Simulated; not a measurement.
MoF6 on the (001) surface of WS$_{2}$, space group R3m (No. 160) (top face towards +c; held atoms: 1, 2, 3, 4, 5, 6, 7, 8, 9), one molecule per 77.7 Å². Starting structure (upright, lowest atom F over a bridge S-S site; the molecule's atoms stand last):

```xyz
34
Lattice="9.4716 0.0000 0.0000 -4.7358 8.2027 0.0000 0.0000 0.0000 24.8253" Properties=species:S:1:pos:R:3 pbc="T T T"
S     3.1572    1.8228    8.0000
S     1.5786    4.5570    8.0000
S     0.0000    7.2912    8.0000
S     6.3144    1.8228    8.0000
S     4.7358    4.5570    8.0000
S     3.1572    7.2912    8.0000
S     0.0000    1.8228    8.0000
S    -1.5786    4.5570    8.0000
S    -3.1572    7.2912    8.0000
W     1.5786    0.9114    9.5770
W     0.0000    3.6456    9.5770
W    -1.5786    6.3798    9.5770
W     4.7358    0.9114    9.5770
W     3.1572    3.6456    9.5770
W     1.5786    6.3798    9.5770
W     7.8930    0.9114    9.5770
W     6.3144    3.6456    9.5770
W     4.7358    6.3798    9.5770
S     3.1572    1.8228   11.1541
S     1.5786    4.5570   11.1541
S     0.0000    7.2912   11.1541
S     6.3144    1.8228   11.1541
S     4.7358    4.5570   11.1541
S     3.1572    7.2912   11.1541
S     0.0000    1.8228   11.1541
S    -1.5786    4.5570   11.1541
S    -3.1572    7.2912   11.1541
Mo    2.3679    3.1899   15.0441
F     2.3679    3.1899   16.8841
F     2.3679    3.1899   13.2041
F     1.1416    4.5617   15.0441
F     3.5942    1.8182   15.0441
F     0.9962    1.9636   15.0441
F     3.7396    4.4163   15.0441
```

Computed with DFT PBE+D3(BJ), scalar-relativistic, plane waves, PAW. Cutoff 420 eV; k points 2×2×1 on the computed 34-atom cell (Γ-centred); Gaussian smearing, width 0.05 eV; no spin polarisation. The cell repeats along c with a dipole correction in the vacuum.

E_ads is per molecule, from the clean relaxed slab and the free relaxed molecule; negative means bound; no zero-point or thermal terms, forces under 0.04 eV/Å, and the free molecule is spin-polarised where open-shell. Heights count from the highest slab atom.

Q: What does it relax to?

A: E_ads = -0.39 eV; the molecule stays whole. Final structure after 33 steps:

```xyz
34
Lattice="9.4716 0.0000 0.0000 -4.7358 8.2027 0.0000 0.0000 0.0000 24.8253" Properties=species:S:1:pos:R:3 pbc="T T T"
S     3.1572    1.8228    8.0000
S     1.5786    4.5570    8.0000
S     0.0000    7.2912    8.0000
S     6.3144    1.8228    8.0000
S     4.7358    4.5570    8.0000
S     3.1572    7.2912    8.0000
S     0.0000    1.8228    8.0000
S    -1.5786    4.5570    8.0000
S    -3.1572    7.2912    8.0000
W     1.5790    0.9112    9.5774
W     0.0000    3.6457    9.5776
W    -1.5794    6.3795    9.5776
W     4.7363    0.9112    9.5768
W     3.1576    3.6459    9.5774
W     1.5787    6.3805    9.5769
W     7.8922    0.9109    9.5769
W     6.3140    3.6465    9.5776
W     4.7365    6.3790    9.5776
S     3.1587    1.8226   11.1509
S     1.5789    4.5583   11.1510
S    -0.0003    7.2911   11.1550
S     6.3142    1.8235   11.1552
S     4.7354    4.5568   11.1562
S     3.1578    7.2908   11.1552
S    -0.0010    1.8217   11.1508
S    -1.5786    4.5568   11.1557
S    -3.1575    7.2914   11.1558
Mo    1.5908    2.7301   15.0543
F     0.2936    1.9554   16.1172
F     2.8863    3.4996   13.9728
F     0.2730    3.4661   13.9764
F     2.9148    1.9951   16.1120
F     1.6075    1.2200   13.9776
F     1.5686    4.2455   16.1100
```

Each end is the local minimum that its start leads to.

The reference crystal is a form of WS2, which isn't its usual structure.

Wall times, where recorded: PBE+D3(BJ) single point (3 runs, 7 to 34 atoms), 3.3 to 27 s each on 4 threads; PBE+D3(BJ) cell relaxation (3 atoms), 29 s on one thread; PBE+D3(BJ) relaxation (3 runs, 27 to 34 atoms), 29 s to 9.8 min each on 4 threads. They ran on various AMD EPYC and Intel Xeon processors. Launch command of the longest: `dft run input.yaml --threads 4 --pin off --max-ram 10240MiB --backend cpu --events-out ev --progress --plain --runs-dir out`. Each time covers all that its run computed. The hosts were shared, so the times are rough. The program was a development build.
